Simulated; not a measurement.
NbRh:

```
CELL_PARAMETERS angstrom
2.84200 0.00000 0.00000
0.00000 2.84200 0.00000
0.00000 0.00000 3.80900
ATOMIC_POSITIONS crystal
Rh 0.50000 0.50000 0.50000
Nb 0.00000 0.00000 0.00000
```

| Item | Value |
| --- | --- |
| Program | unnamed code |
| Task | relaxation of cell and atoms |
| Functional | PBE |
| Potentials or basis | built-in PAW |
| Cutoff | 420 eV (not typed: the program's choice for these potentials) |
| k mesh | 9 × 9 × 7 |
| Occupations | fermi-dirac, width 0.05 eV |
| Spin | no spin polarisation |

At the start: volume 15.38 Å³/atom.

Q: Where does the relaxation end?

A: It ends after 5 steps and the volume is 15.85 Å³/atom (+3.0 %); space group P4/mmm (No. 123, to 0.05 Å).

Step by step:
| step | energy change (eV) | largest force (eV/Å) | volume (Å³) |
| --- | --- | --- | --- |
| 1 | 0.0000 | 0.0000 | 30.77 |
| 2 | -0.0231 | 0.0000 | 31.77 |
| 3 | -0.0234 | 0.0000 | 31.72 |
| 4 | -0.0234 | 0.0000 | 31.70 |
| 5 | -0.0238 | 0.0000 | 31.70 |

Final structure:
```
Rh Nb
1.0
     2.85696    0.00000    0.00000
     0.00000    2.85696    0.00000
     0.00000    0.00000    3.88348
Rh Nb
1 1
Direct
  0.50000 0.50000 0.50000
  0.00000 0.00000 0.00000
```

Caveat: the plane-wave basis is chosen anew once the cell has moved, so the energies of steps on either side of that aren't comparable.

The PBE cell relaxation behind this (2 atoms in its input) took 6.6 s of wall time on 2 threads of Arm Neoverse V2, with a peak memory of 0.33 GiB. Launch command: `dft run input.yaml --threads 2 --pin off --max-ram 5632MiB --backend cpu --events-out ev --progress --plain --runs-dir out`. The host was shared, and the program was a development build.
